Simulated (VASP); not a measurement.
# TiS2: single point with PBE

Crystal: TiS2.

```
CELL_PARAMETERS angstrom
0.00000 4.90424 4.90424
4.90424 0.00000 4.90424
4.90424 4.90424 0.00000
ATOMIC_POSITIONS crystal
Ti 0.62500 0.62500 0.62500
Ti 0.12500 0.62500 0.62500
Ti 0.62500 0.12500 0.62500
Ti 0.62500 0.62500 0.12500
S 0.87242 0.87242 0.38274
S 0.87242 0.38274 0.87242
S 0.38274 0.87242 0.87242
S 0.37758 0.37758 0.37758
S 0.37758 0.86726 0.37758
S 0.37758 0.37758 0.86726
S 0.86726 0.37758 0.37758
S 0.87242 0.87242 0.87242
```

Measurements of this composition are mostly on another form, of space group No. 164.

| Property | Result |
| --- | --- |
| Program | VASP 6.6.1 |
| Task | single point |
| Functional | PBE |
| Potentials or basis | VASP PAW PBE potentials, release 64 (Ti_pv, S) |
| Cutoff | 520 eV |
| k mesh | 5 × 5 × 5 |
| Occupations | gaussian, width 0.05 eV |
| Spin | no spin polarisation |

```
Pressure               : 0.7 GPa
Largest force          : 0.115 eV/Å
Band gap on the k mesh : none (metal or under the smearing width)
```

Forces on the atoms (eV/Å):
```
Ti   0.000  0.000  0.000
Ti   0.000  0.000  0.000
Ti   0.000  0.000  0.000
Ti   0.000  0.000  0.000
S   -0.066 -0.066  0.066
S   -0.066  0.066 -0.066
S    0.066 -0.066 -0.066
S   -0.066 -0.066 -0.066
S    0.066 -0.066  0.066
S    0.066  0.066 -0.066
S   -0.066  0.066  0.066
S    0.066  0.066  0.066
```

Levels at points of the mesh, in eV from the Fermi level:
```tsv
k point	band 40	band 41	band 42	band 43	band 44	band 45	band 46	band 47	band 48	band 49
(0.00, 0.00, 0.00)	-1.58	-1.58	-0.35	-0.35	0.03	0.03	0.03	0.28	0.77	0.77
```

It took 2.5 min on 1 thread of Intel(R) Xeon(R) Platinum 8488C (Sapphire Rapids) (shared host), peak memory 0.45 GiB.
